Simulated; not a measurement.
Crystal: YNi2B2C.

```
Y Ni C B
1.0
    -1.77439    1.77439    5.18626
     1.77439   -1.77439    5.18626
     1.77439    1.77439   -5.18626
Y Ni C B
1 2 1 2
Direct
  0.50000 0.50000 0.00000
  0.25000 0.75000 0.50000
  0.75000 0.25000 0.50000
  0.00000 0.00000 0.00000
  0.85610 0.85610 0.00000
  0.14390 0.14390 0.00000
```

The cell is a database's computed one.

Base run:

* Program: an electronic-structure code
* Functional: PBE
* Potentials or basis: built-in PAW
* Cutoff: 420 eV (not typed: the program's choice for these potentials)
* k mesh: 9 × 9 × 9
* Occupations: fermi-dirac, width 0.05 eV
* Spin: collinear spin, ferromagnetic start
* Starting moments: [0.0, 0.75, 0.75, 0.0, 0.0, 0.0] μB
* Fixed moment: 1.5 μB

Its results: pressure 1.5 GPa; site moments Y +0.09; Ni +0.41; C +0.04; B +0.03 μB; largest force 0.331 eV/Å.

Problem. The run is repeated on the same cell with these changes: fixed moment from 1.5 μB to 1 μB; moments at the start from [0.0, 0.75, 0.75, 0.0, 0.0, 0.0] to [0.0, 0.5, 0.5, 0.0, 0.0, 0.0]. What comes out?

Solution. Pressure 0.7 GPa; site moments Y +0.06; Ni +0.29; C +0.02; B +0.02 μB; largest force 0.086 eV/Å.

Caveats: the total moment is fixed, so each spin has its own Fermi level; the thresholds are loose for stress.

Timing: of two timed runs behind this (PBE single point; inputs of 6 atoms), the shorter needed 20 s of wall time and the longer 23 s, on 2 threads of Intel Xeon Platinum 8259CL (Skylake/Cascade Lake). Launch command: `dft run input.yaml --threads 2 --pin off --max-ram 5632MiB --backend cpu --events-out ev --progress --plain --runs-dir out`. The hosts were shared with other jobs. The program was a development build.
